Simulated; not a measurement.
# H2S: energy from the work of forces and stress

```
CELL_PARAMETERS angstrom
0.00000 2.85600 2.85600
2.85600 0.00000 2.85600
2.85600 2.85600 0.00000
ATOMIC_POSITIONS crystal
H 0.25000 0.25000 0.25000
H 0.75000 0.75000 0.75000
S 0.00000 0.00000 0.00000
```

All numbers below come from an electronic-structure code, DFT PBE+D3(BJ), scalar-relativistic, plane waves, PAW.

Cutoff 420 eV; k points 12×12×12 on the computed 3-atom cell (Γ-centred); Gaussian smearing, width 0.10 eV; no spin polarisation.

At the start the stress (GPa, compression positive, xx yy zz yz xz xy) is -16.82 -16.82 -16.82 0.00 0.00 0.00 and all forces are under 0.005 eV/Å. Each variant moves atoms by u and then strains the cell by ε, so an atom ends at (r + u)(1 + ε); shears are tensor components, each standing twice in ε. The starting volume is 46.59 Å³.

Variant 1: strain (xx yy zz yz xz xy, %) 3.03 1.48 1.57 0.29 0.32 0.09, moves (Å) H1 (-0.076, -0.002, -0.088); H2 (-0.017, 0.001, 0.086); S3 (0.093, 0.001, 0.002). There the stress is -15.84 -16.43 -16.15 -0.72 0.05 -2.73 GPa and the forces (eV/Å) are H1 (-0.63, -0.13, -0.12); H2 (-0.62, -0.15, 0.10); S3 (1.25, 0.29, 0.01).

Variant 2: strain (xx yy zz yz xz xy, %) -1.81 -1.81 -1.81 0.00 0.00 0.00. There the stress is -17.33 -17.33 -17.33 0.00 0.00 0.00 GPa.

Variant 3: strain (xx yy zz yz xz xy, %) -0.66 -0.29 -3.23 0.05 2.00 0.11, moves (Å) H1 (0.018, -0.009, -0.079); H2 (-0.011, -0.004, 0.057); S3 (-0.007, 0.013, 0.023). There the stress is -17.54 -17.79 -16.31 0.40 1.44 -2.10 GPa and the forces (eV/Å) are H1 (0.09, 0.12, -0.21); H2 (0.03, -0.29, -0.10); S3 (-0.12, 0.17, 0.31).

Variant 4: no strain, moves (Å) H1 (-0.250, -0.270, -0.073). There the stress is -16.23 -16.00 -17.75 -4.05 -4.30 -2.58 GPa and the forces (eV/Å) are H1 (-0.87, -0.89, -0.85); H2 (-0.44, -0.46, -0.20); S3 (1.30, 1.35, 1.05).

Task: Estimate each change of free energy from forces and stresses by the trapezoid rule along the path (r + tu)(1 + tε), t from 0 to 1, and compare with the computed change.

Result: The derivative of the energy along the path is −F·u(1 + tε) for the atoms and −V σ(1 + tε)⁻¹ : ε for the cell, with F, σ and V taken at t (σ positive in compression; 1 eV/Å³ = 160.2 GPa). Averaging t = 0 and t = 1 gives, in meV per atom:
```
variant work on atoms work on cell sum computed
      1          -33.5          99.2   65.8      65.6
      2            0.0         -88.2  -88.2     -88.2
      3           -3.6         -70.4  -74.1     -74.4
      4          -86.2           0.0  -86.2     -83.1
```

The rule is exact for a quadratic energy surface and overshoots a term ct³ by c/2, so the difference between the last two columns measures the net anharmonic part along the path (terms of opposite sign can cancel, and the finite basis adds a little): 0 to 4 % here.

Cost: 5 runs of about 2.3 core-minutes in all, on Arm Neoverse V1 (shared hosts).